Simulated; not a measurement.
# SnAu (Yuanjiangite) under changes of volume

One of the cells (22.210 Å³/atom); the others are scaled copies at fixed shape and fractional positions:

```
Au Sn
1.0
     4.31400    0.00000    0.00000
    -2.15700    3.73603    0.00000
     0.00000    0.00000    5.51200
Au Sn
2 2
Direct
  0.00000 0.00000 0.50000
  0.00000 0.00000 0.00000
  0.66667 0.33333 0.75000
  0.33333 0.66667 0.25000
```

```yaml
Program: an electronic-structure code
Functional: r2SCAN
Potentials_or_basis: built-in PAW
Cutoff: "500 eV (not typed: the program's choice for these potentials)"
k_mesh: 7 × 7 × 5
Occupations: fermi-dirac, width 0.05 eV
Spin: no spin polarisation
```

| volume (Å³/atom) | energy over the lowest point (meV/atom) | pressure (GPa) |
| --- | --- | --- |
| 20.877 | 63.44 | 10.8 |
| 21.321 | 37.69 | 7.9 |
| 21.765 | ? | ? |
| 22.210 | 7.74 | 3.3 |
| 22.654 | 1.50 | 1.4 |
| 23.098 | 0.00 | -0.2 |
| 23.542 | 2.64 | -1.6 |

What does the run at 21.765 Å³/atom give?

Energy over the lowest point 19.49 meV/atom; pressure 5.5 GPa.

Worked out: A Birch-Murnaghan fit of order 3 (a polynomial in V^(-2/3)) to the other rows has its minimum at 23.03 Å³/atom with B0 = V·E''(V) = 78 GPa and B' = 7.2 at fixed shape and positions, which overstates the stiffness. It gives 19.50 meV/atom at 21.765 Å³/atom, against the run's 19.49, and -dE/dV = 5.4 GPa, against 5.5.

Energies are extrapolated to zero smearing.

Caveats: the PAW data sets come from PBE, with cores solved anew for the run's functional, which leaves a small shift of forces and pressure.

Time and hardware: 7 timed runs behind this (r2SCAN single point; inputs of 4 atoms) took 6.2 to 9.4 s of wall time each (median 7.5 s), on 2 threads of Arm Neoverse V1. Launch command: `dft run input.yaml --threads 2 --pin off --max-ram 5632MiB --backend cpu --events-out ev --progress --plain --runs-dir out`. The hosts were shared, so the times are rough. The program was a development build.
